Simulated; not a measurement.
# Strain response of NbIr

Method: DFT PBE, scalar-relativistic, plane waves, PAW. Settings: 420 eV cutoff, 14×14×12 k-mesh, Gaussian smearing of 0.10 eV, no spin polarisation.

The relaxed crystal:

```xyz
2
Lattice="2.8736 0.0000 0.0000 0.0000 2.8736 0.0000 0.0000 0.0000 3.8897" Properties=species:S:1:pos:R:3 pbc="T T T"
Nb    1.4368    1.4368    1.9448
Ir    0.0000    0.0000    0.0000
```

Deformation: biaxial strain in the a-b plane, with the length and tilt of c and the atoms relaxed, all within the symmetry that the strain leaves. Energies are extrapolated to zero smearing. Stress is positive in compression, on the Cartesian axes of the cell above.

Spin–orbit coupling is left out, which can shift energies with elements as heavy as these.

| strain (%) | ΔE (meV/atom) | a (Å) | b (Å) | c (Å) | σxx (GPa) | σyy (GPa) | σzz (GPa) |
| --- | --- | --- | --- | --- | --- | --- | --- |
| -6.0 | 147.3 | 2.701 | 2.701 | 4.138 | 26.76 | 26.76 | -0.01 |
| -4.0 | 62.0 | 2.759 | 2.759 | 4.054 | 15.91 | 15.91 | -0.01 |
| -2.0 | 16.3 | 2.816 | 2.816 | 3.968 | 7.63 | 7.63 | -0.01 |
| +0.0 | 0.0 | 2.874 | 2.874 | 3.890 | -0.02 | -0.02 | 0.00 |
| +2.0 | 15.6 | 2.931 | 2.931 | 3.823 | -7.48 | -7.48 | 0.00 |
| +4.0 | 57.6 | 2.989 | 2.989 | 3.753 | -13.16 | -13.16 | 0.00 |
| +6.0 | 122.4 | 3.046 | 3.046 | 3.693 | -18.84 | -18.84 | 0.01 |

Wall time of the runs with 2 atoms in the input, where recorded: PBE single point, 9.4 s; PBE cell relaxation (6 runs), 45 to 56 s each. They ran on one thread (processor not recorded). Launch command of the longest: `dft run input.yaml --threads 1 --pin off --max-ram 1331MiB --backend cpu --events-out ev --progress --plain --runs-dir out`. The times give a sense of scale, and aren't a controlled comparison. The program was a development build.
